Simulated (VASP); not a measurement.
The system is YN.

```
CELL_PARAMETERS angstrom
4.03987 0.00000 0.00000
-2.01993 3.49863 0.00000
0.00000 0.00000 4.92983
ATOMIC_POSITIONS crystal
Y 0.33333 0.66667 0.75000
Y 0.66667 0.33333 0.25000
N 0.33333 0.66667 0.25000
N 0.66667 0.33333 0.75000
```

The cell comes from a database or a generator and needn't be the stable form of this composition.

Base run:

| Quantity | Value |
| --- | --- |
| Program | VASP 6.6.1 |
| Functional | PBE |
| Dispersion | D4 |
| Potentials or basis | VASP PAW PBE potentials, release 64 (Y_sv, N) |
| Cutoff | 520 eV |
| k mesh | 5 × 5 × 4 |
| Occupations | gaussian, width 0.01 eV |
| Spin | no spin polarisation |

Its results: band gap on the k mesh 1.02 eV, indirect (least direct gap 1.42 eV); pressure -4.0 GPa.

Problem. The run is repeated on the same cell with these changes: k mesh from 5 × 5 × 4 to 4 × 4 × 3. What comes out?

Solution. Band gap on the k mesh 1.10 eV, indirect (least direct gap 1.66 eV); pressure -3.9 GPa.

Caveats: some runs use coarse meshes; an odd mesh through Γ misses points on the zone boundary, where band edges often lie.

Cost: of two timed runs behind this (PBE+D4 single point; inputs of 4 atoms), the shorter took 23 s of wall time and the longer 35 s, on one MPI rank of AMD EPYC 9R45 (Zen 5). Launch command: `mpirun -np 1 vasp_std > vasp.out`. The hosts were shared, so the times are rough.
